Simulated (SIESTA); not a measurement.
BiTe3 under changes of volume

One of the cells (34.122 Å³/atom); the others are scaled copies at fixed shape and fractional positions:

```xyz
4
Lattice="2.1727 1.2544 8.3464 -2.1727 1.2544 8.3464 0.0000 -2.5088 8.3464" Properties=species:S:1:pos:R:3 pbc="T T T"
Bi    0.0000    0.0000   15.2098
Te    0.0000    0.0000    4.8782
Te    0.0000    0.0000    0.5690
Te    0.0000    0.0000   19.4436
```

The cell comes from a database or a generator and needn't be the stable form of this composition.

```yaml
Program: SIESTA 5.4.2
Functional: PBEsol
Potentials_or_basis: PseudoDojo 0.4 standard (PBEsol files)
Basis: DZP (energy shift 0.003 Ry; two zetas on semicore shells)
Grid_cutoff: 500 Ry
Energy_shift: 0.003 Ry
k_mesh: 7 × 7 × 7
Occupations: fermi-dirac, width 0.05 eV
Spin: no spin polarisation
```

```csv
volume (Å³/atom),energy over the lowest point (meV/atom),pressure (GPa),largest force (eV/Å)
31.445,?,?,?
32.114,0.00,0.5,0.036
32.783,0.53,-0.6,0.068
34.122,14.02,-2.5,0.098
34.791,26.07,-3.2,0.129
35.460,41.17,-3.9,0.150
```

Q: What does the run at 31.445 Å³/atom give?

A: Energy over the lowest point 4.30 meV/atom; pressure 1.7 GPa; largest force 0.037 eV/Å.

Worked out: A Birch-Murnaghan fit of order 3 (a polynomial in V^(-2/3)) to the other rows has its minimum at 32.37 Å³/atom with B0 = V·E''(V) = 53 GPa and B' = 4.6 at fixed shape and positions, which overstates the stiffness. It gives 4.28 meV/atom at 31.445 Å³/atom, against the run's 4.30, and -dE/dV = 1.6 GPa, against 1.7.

Energies are extrapolated to zero smearing.

Caveats: the basis of atomic orbitals isn't converged, which shifts pressures, moduli and gaps.

Timing: 6 timed runs behind this (PBEsol single point; inputs of 4 atoms) took 2.4 to 2.7 min of wall time each (median 2.5 min), on one thread of Intel Xeon 6975P-C (Granite Rapids). Launch command of the longest: `siesta < BiTe3.fdf > BiTe3.out 2>&1`. The hosts were shared, so the times are rough.
